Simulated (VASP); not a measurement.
# ScAg (Pm-3m) in VASP: single point with r2SCAN

Aim: the single point of ScAg with r2SCAN.

All numbers are computed with VASP 6.6.1; they aren't measurements. Logs are shortened: lines on timing, memory, paths and dates and some standing lists are left out, and cuts for length are marked.

## 1. The structure

The structure is cubic, space group Pm-3m (No. 221). The conventional cell has a = 3.416 Å, b = 3.416 Å, c = 3.416 Å, α = 90.00°, β = 90.00°, γ = 90.00°. Around Sc (site symmetry m-3m) lie 8 Ag at 2.96 Å. Ag (site symmetry m-3m) has 8 Sc at 2.96 Å as nearest neighbours.

The cell comes from a database or a generator and needn't be the stable form of this composition.

## 2. Single point, r2SCAN

POSCAR

```
ScAg
1.0
    3.4156887652      0.0000000000      0.0000000000
    0.0000000000      3.4156887652      0.0000000000
    0.0000000000      0.0000000000      3.4156887652
Sc Ag
1 1
Direct
    0.5000000000      0.5000000000      0.5000000000
    0.0000000000      0.0000000000      0.0000000000
```

INCAR.step1

```
  ALGO = Normal
  EDIFF = 1E-4
  ENCUT = 520
  GGA = PE
  ISMEAR = 0
  LASPH = True
  LCHARG = False
  LREAL = False
  LWAVE = True
  NBANDS = 18
  NELM = 100
  PREC = Accurate
  SIGMA = 0.1
```

INCAR.step2

```
  ALGO = Normal
  EDIFF = 1E-6
  ENCUT = 520
  ISIF = 2
  ISMEAR = 0
  ISTART = 1
  LASPH = True
  LCHARG = False
  LMIXTAU = True
  LREAL = False
  LWAVE = False
  METAGGA = R2SCAN
  NBANDS = 18
  NELM = 100
  PREC = Accurate
  SIGMA = 0.1
```

KPOINTS

```
k-points
0
Gamma
  16 16 16
```

Potentials or basis: VASP PAW PBE potentials, release 64 (Sc_sv, Ag).

Started as:

```bash
> cat potpaw_PBE.64/Sc_sv/POTCAR potpaw_PBE.64/Ag/POTCAR > POTCAR
> cp INCAR.step1 INCAR
> mpirun -np 1 vasp_std > vasp.out
> cp INCAR.step2 INCAR
> mpirun -np 1 vasp_std > vasp.out
```

OUTCAR:

```text
EDIFF = 1E-6
   ENCUT = 520
   ISIF = 2
   ISMEAR = 0
   ISTART = 1
   LASPH = True
   LREAL = False
   METAGGA = R2SCAN
   NELM = 100
   PREC = Accurate

 ion  position               nearest neighbor table
   1  0.500  0.500  0.500-   2 2.96   2 2.96   2 2.96   2 2.96   2 2.96   2 2.96   2 2.96   2 2.96

   2  0.000  0.000  0.000-   1 2.96   1 2.96   1 2.96   1 2.96   1 2.96   1 2.96   1 2.96   1 2.96

  LATTYP: Found a simple cubic cell.
 ALAT       =     3.4156887652

  Lattice vectors:

 A1 = (   3.4156887652,   0.0000000000,   0.0000000000)
 A2 = (   0.0000000000,   3.4156887652,   0.0000000000)
 A3 = (   0.0000000000,   0.0000000000,   3.4156887652)

Analysis of symmetry for initial positions (statically):
=====================================================================
 Subroutine PRICEL returns:
 Original cell was already a primitive cell.

 Routine SETGRP: Setting up the symmetry group for a
 simple cubic supercell.

 Subroutine GETGRP returns: Found 48 space group operations
 (whereof 48 operations were pure point group operations)
 out of a pool of 48 trial point group operations.

The static configuration has the point symmetry O_h .

Analysis of symmetry for dynamics (positions and initial velocities):
=====================================================================
 Subroutine PRICEL returns:
 Original cell was already a primitive cell.

 Routine SETGRP: Setting up the symmetry group for a
 simple cubic supercell.

 Subroutine GETGRP returns: Found 48 space group operations
 (whereof 48 operations were pure point group operations)
 out of a pool of 48 trial point group operations.

The dynamic configuration has the point symmetry O_h .

 Subroutine INISYM returns: Found 48 space group operations
 (whereof 48 operations are pure point group operations),
 and found     1 'primitive' translations

----------------------------------------------------------------------------------------

                                     Primitive cell

  volume of cell :      39.8506

  direct lattice vectors                    reciprocal lattice vectors
     3.415688765  0.000000000  0.000000000     0.292766721  0.000000000  0.000000000
     0.000000000  3.415688765  0.000000000     0.000000000  0.292766721  0.000000000
     0.000000000  0.000000000  3.415688765     0.000000000  0.000000000  0.292766721

  length of vectors
     3.415688765  3.415688765  3.415688765     0.292766721  0.292766721  0.292766721

  position of ions in fractional coordinates (direct lattice)
     0.500000000  0.500000000  0.500000000
     0.000000000  0.000000000  0.000000000

  ion indices of the primitive-cell ions
   primitive index   ion index
                 1           1
                 2           2

----------------------------------------------------------------------------------------

 KPOINTS: k-points

Automatic generation of k-mesh.
 Grid dimensions read from file:
 generate k-points for:   16   16   16

 Generating k-lattice:

  Cartesian coordinates                     Fractional coordinates (reciprocal lattice)
     0.018297920  0.000000000  0.000000000     0.062500000  0.000000000  0.000000000
     0.000000000  0.018297920  0.000000000     0.000000000  0.062500000  0.000000000
     0.000000000  0.000000000  0.018297920     0.000000000  0.000000000  0.062500000

  Length of vectors
     0.018297920  0.018297920  0.018297920

  Shift w.r.t. Gamma in fractional coordinates (k-lattice)
     0.000000000  0.000000000  0.000000000

 Subroutine IBZKPT returns following result:
 ===========================================

 Found    165 irreducible k-points:

 Following reciprocal coordinates:
            Coordinates               Weight
  0.000000  0.000000  0.000000      1.000000
  0.062500  0.000000  0.000000      6.000000
  0.125000  0.000000  0.000000      6.000000
  0.187500  0.000000  0.000000      6.000000
  0.250000  0.000000  0.000000      6.000000
  0.312500  0.000000  0.000000      6.000000
[... 16 lines left out ...]
  0.437500  0.125000  0.000000     24.000000
  0.500000  0.125000  0.000000     12.000000
 [... further k-points ...]
   k-points           NKPTS =    165   k-points in BZ     NKDIM =    165   number of bands    NBANDS=     18
   number of dos      NEDOS =    301   number of ions     NIONS =      2
   total plane-waves  NPLWV =  21952
   dimension x,y,z NGX =    28 NGY =   28 NGZ =   28
   dimension x,y,z NGXF=    56 NGYF=   56 NGZF=   56
   ions per type =               1   1
   NGX,Y,Z   is equivalent  to a cutoff of  13.63, 13.63, 13.63 a.u.
   NGXF,Y,Z  is equivalent  to a cutoff of  27.26, 27.26, 27.26 a.u.
 SYSTEM =  unknown system
   PREC   = accura    normal or accurate (medium, high low for compatibility)
   ISTART =      1    job   : 0-new  1-cont  2-samecut
   ICHARG =      0    charge: 1-file 2-atom 10-const
   ISPIN  =      1    spin polarized calculation?
   LNONCOLLINEAR =      F non collinear calculations
   LSORBIT =      F    spin-orbit coupling
   LASPH  =      T    aspherical Exc in radial PAW
   ENCUT  =  520.0 eV  38.22 Ry    6.18 a.u.   6.35  6.35  6.35*2*pi/ulx,y,z
   NELM   =    100;   NELMIN=  2; NELMDL=  0     # of ELM steps
   EDIFF  = 0.1E-05   stopping-criterion for ELM
   LREAL  =      F    real-space projection
   EDIFFG = 0.1E-04   stopping-criterion for IOM
   NSW    =      0    number of steps for IOM
   IBRION =     -1    ionic relax: 0-MD 1-quasi-New 2-CG
   NFREE  =      0    steps in history (QN), initial steepest desc. (CG)
   ISIF   =      2    stress and relaxation
   ISYM   =      2    0-nonsym 1-usesym 2-fastsym
   POTIM  = 0.5000    time-step for ionic-motion
   TEBEG  =    0.0;   TEEND  =   0.0 temperature during run
   PSTRESS=    0.0 pullay stress
   NELECT =      22.0000    total number of electrons
   NUPDOWN=      -1.0000    fix difference up-down
   EMIN   =  10.00;   EMAX   =-10.00  energy-range for DOS
   EFERMI =   0.00;   METHOD = LEGACY
   ISMEAR =     0;   SIGMA  =   0.10  broadening in eV -4-tet -1-fermi 0-gaus
   EFERMI_NEDOS =   21; number of points for ismear=-14 and -15
   IALGO  =     38    algorithm
   IMIX   =      4    mixing-type and parameters
     AMIX     =   0.40;   BMIX     =  1.00
     AMIX_MAG =   1.60;   BMIX_MAG =  1.00
  volume/ion in A,a.u.               =      19.93       134.46
  Fermi-wavevector in a.u.,A,eV,Ry     =   1.342984  2.537871 24.539542  1.803605
  Thomas-Fermi vector in A             =   2.471094
   LORBIT       =      0    0 simple, 1 ext, 2 COOP (PROOUT), +10 PAW based schemes
   METAGGA = R2SCAN    functional components
   LHFCALC =     F    Hartree Fock is set to
   AEXX    =    0.0000 exact exchange contribution
   IVDW    =     0    specifies the selected vdW correction
   LEPSILON=     F    determine dielectric tensor
   LRPA    =     F    only Hartree local field effects (RPA)
 non-spin polarized calculation
 Gauss-broadening in eV      SIGMA  =   0.10
  energy-cutoff  :      520.00
  volume of cell :       39.85
 maximum number of plane-waves:      1108
 NGX is ok and might be reduce to    28
   NGX = 13   NGY = 13   NGZ = 13

 number of electron      22.0000001 magnetization

 Free energy of the ion-electron system (eV)
  ---------------------------------------------------
  ext. energy  EPLUGINS =         0.00000000
  ---------------------------------------------------
  free energy    TOTEN  =       -33.29135875 eV

  energy without entropy =      -33.28455212  energy(sigma->0) =      -33.28795544

 E-fermi :   6.3882     XC(G=0): -11.9386

 val. band max:        6.3610393557   @ k =   0.4375   0.3125   0.2500
 cond. band min:       6.3958283090   @ k =   0.3125   0.3125   0.1250
 fundamental gap:      0.0347889533
 Fermi energy:         6.3881663282

 k-point     1 :       0.0000    0.0000    0.0000
  band No.  band energies     occupation
      1     -45.9154      2.00000
      2     -23.4889      2.00000
      3     -23.4889      2.00000
      4     -23.4889      2.00000
      5      -0.8502      2.00000
      6       0.3459      2.00000
[... 10 lines left out ...]
     17      13.0035      0.00000
     18      13.0035      0.00000

 k-point     2 :       0.0625    0.0000    0.0000
  band No.  band energies     occupation
      1     -45.9150      2.00000
      2     -23.4945      2.00000
      3     -23.4885      2.00000
      4     -23.4885      2.00000
      5      -0.7876      2.00000
      6       0.3576      2.00000
[... 10 lines left out ...]
     17      13.1769      0.00000
     18      13.1769      0.00000

 k-point     3 :       0.1250    0.0000    0.0000
  band No.  band energies     occupation
      1     -45.9137      2.00000
      2     -23.5105      2.00000
      3     -23.4874      2.00000
      4     -23.4874      2.00000
      5      -0.6044      2.00000
      6       0.3914      2.00000
[... 10 lines left out ...]
     17      13.6483      0.00000
     18      13.6483      0.00000

 k-point     4 :       0.1875    0.0000    0.0000
  band No.  band energies     occupation
      1     -45.9118      2.00000
      2     -23.5342      2.00000
      3     -23.4857      2.00000
      4     -23.4857      2.00000
      5      -0.3181      2.00000
      6       0.4428      2.00000
[... 375 lines left out ...]
      4     -23.4781      2.00000
      5       0.5603      2.00000
      6       0.7348      2.00000
[... 10 lines left out ...]
     17      15.2786      0.00000
     18      17.2478      0.00000

 k-point    23 :       0.4375    0.1250    0.0000
  band No.  band energies     occupation
      1     -45.9024      2.00000
      2     -23.6256      2.00000
      3     -23.4986      2.00000
      4     -23.4769      2.00000
      5       0.6264      2.00000
      6       0.8053      2.00000
[... 10 lines left out ...]
     17      15.9589      0.00000
     18      17.9135      0.00000

 k-point    24 :       0.5000    0.1250    0.0000
  band No.  band energies     occupation
      1     -45.9020      2.00000
      2     -23.6309      2.00000
      3     -23.4982      2.00000
      4     -23.4764      2.00000
      5       0.6462      2.00000
      6       0.8382      2.00000
[... 10 lines left out ...]
     17      16.3446      0.00000
     18      17.5365      0.00000

 [... further k-points ...]

------------------------ aborting loop because EDIFF is reached ----------------------------------------

  FORCE on cell =-STRESS in cart. coord.  units (eV):
  Direction    XX          YY          ZZ          XY          YZ          ZX
  --------------------------------------------------------------------------------------
  -------------------------------------------------------------------------------------
  Total        0.0633940      0.0633940      0.0633940     -0.0000000      0.0000000     -0.0000000
  in kB        2.5487308      2.5487308      2.5487308     -0.0000000      0.0000000     -0.0000000
  external PRESSURE =       2.5487308 kB  Pullay stress =       0.0000000 kB

 VOLUME and BASIS-vectors are now :
 -----------------------------------------------------------------------------
  energy-cutoff  :      520.00
  volume of cell :       39.85
      direct lattice vectors                 reciprocal lattice vectors
     3.415688765  0.000000000  0.000000000     0.292766721  0.000000000  0.000000000
     0.000000000  3.415688765  0.000000000     0.000000000  0.292766721  0.000000000
     0.000000000  0.000000000  3.415688765     0.000000000  0.000000000  0.292766721

 POSITION                                       TOTAL-FORCE (eV/Angst)
 -----------------------------------------------------------------------------------
      1.70784      1.70784      1.70784         0.000000      0.000000      0.000000
      0.00000      0.00000      0.00000         0.000000      0.000000      0.000000
 -----------------------------------------------------------------------------------
    total drift:                               -0.000000      0.000000      0.000000

  FREE ENERGIE OF THE ION-ELECTRON SYSTEM (eV)
  ---------------------------------------------------
  free  energy   TOTEN  =       -33.2913587493 eV

  energy  without entropy=      -33.2845521235  energy(sigma->0) =      -33.28795544
```

It took 4.1 min on 1 thread of Intel Xeon Platinum 8488C (Sapphire Rapids), shared host; peak memory 0.26 GiB.

Results:

```yaml
Free_energy: -33.2914 eV
Pressure: 0.3 GPa
Band_gap_on_the_k_mesh: none (metal or under the smearing width)
```

Levels at points of the mesh, in eV from the Fermi level:
```
           k point  band 8  band 9  band 10  band 11  band 12  band 13  band 14  band 15
(0.00, 0.00, 0.00)   -4.98   -4.98    -4.98     0.68     0.68     2.82     2.82     2.82
(0.50, 0.00, 0.00)   -5.21   -4.86    -3.37    -2.65     0.23     1.20     1.20     2.59
(0.50, 0.50, 0.00)   -5.41   -4.43    -1.88    -0.12    -0.12     1.04     2.41     2.41
(0.50, 0.50, 0.50)   -4.41   -4.41    -1.32    -1.32    -1.32     3.41     3.41     3.92
```

Caveat: the PAW data sets were made with another functional, which shifts forces and pressure a little.
